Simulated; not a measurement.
# CdIn2Te4: the cell at several levels of theory

Cell and atoms of CdIn2Te4 built on the database structure prototype are relaxed in turn with PBE, r2SCAN and PBEsol.

Code: an electronic-structure code. PAW datasets, plane waves, zero pressure. Computed at 0 K without zero-point motion; spin polarisation is off.

## Step 1: The system as given

Space group I-4 (No. 82), tetragonal; a = 6.361 Å, c = 12.606 Å in the conventional setting, 36.44 Å³ an atom. Near Cd stand 4 Te at 2.85 Å; near In stand 4 Te at 2.82 Å; near Te stand 2 In at 2.82 Å and 1 Cd at 2.85 Å.

As a file:

```
Cd In Te
1.0
    -3.18075    3.18075    6.30283
     3.18075   -3.18075    6.30283
     3.18075    3.18075   -6.30283
Cd In Te
1 2 4
Direct
  0.00000 0.00000 0.00000
  0.50000 0.50000 0.00000
  0.25000 0.75000 0.50000
  0.40912 0.90394 0.04082
  0.09606 0.13688 0.50518
  0.63170 0.59088 0.49482
  0.86312 0.36830 0.95918
```

## Step 2: Relaxation with PBE

input.yaml

```yaml
crystal:
  lattice:
    - [-3.1807499126, 3.1807499126, 6.3028290368]
    - [3.1807499126, -3.1807499126, 6.3028290368]
    - [3.1807499126, 3.1807499126, -6.3028290368]
  atoms:
    - { symbol: Cd, position: [0.0, 0.0, 0.0] }
    - { symbol: In, position: [0.5, 0.5, 0.0] }
    - { symbol: In, position: [0.25, 0.75, 0.5] }
    - { symbol: Te, position: [0.40911682, 0.90393569, 0.04081867] }
    - { symbol: Te, position: [0.09606431, 0.13688298, 0.50518113] }
    - { symbol: Te, position: [0.63170185, 0.59088318, 0.49481887] }
    - { symbol: Te, position: [0.86311702, 0.36829815, 0.95918133] }
kpoints:
  mp_grid: { grid: [6, 6, 6] }
hamiltonian:
  xc: pbe
scf:
  occupations: { method: fermi_dirac, width: 0.02 }
relax:
  f_tol: 0.005
  cell: {}
```

Started as:

```console
> dft run input.yaml --threads 2 --pin off --max-ram 29491MiB --backend cpu --events-out ev --progress --plain --runs-dir out
```

After this run come: r2SCAN: cell and atoms; Relaxing with PBEsol.

What does the calculation give? Wanted: for each run, a; c; volume; space group; SCF geometries.

As calculated:

```
 level  a (Å)   c (Å)  volume (Å³/atom)  space group  SCF geometries
   PBE  6.407  12.699            37.230          I-4               5
r2SCAN  6.358  12.578            36.313          I-4               5
PBEsol  6.241  12.404            34.514          I-4               5
```

What this shows: The first relaxation changed the volume by +2.2 % from the start. The volume runs from PBEsol (least) to PBE (most), a spread of 7.9 %, or 2.6 % in length if all axes shared it alike.

Wall time of the runs with 7 atoms in the input: PBEsol relaxation, 1.8 min; PBE relaxation, 2 min; r2SCAN relaxation, 4.4 min. They ran on 2 threads of AMD EPYC 7R13 (Zen 3). The times give a sense of scale, and aren't a controlled comparison. The hosts were shared, and the program was a development build.
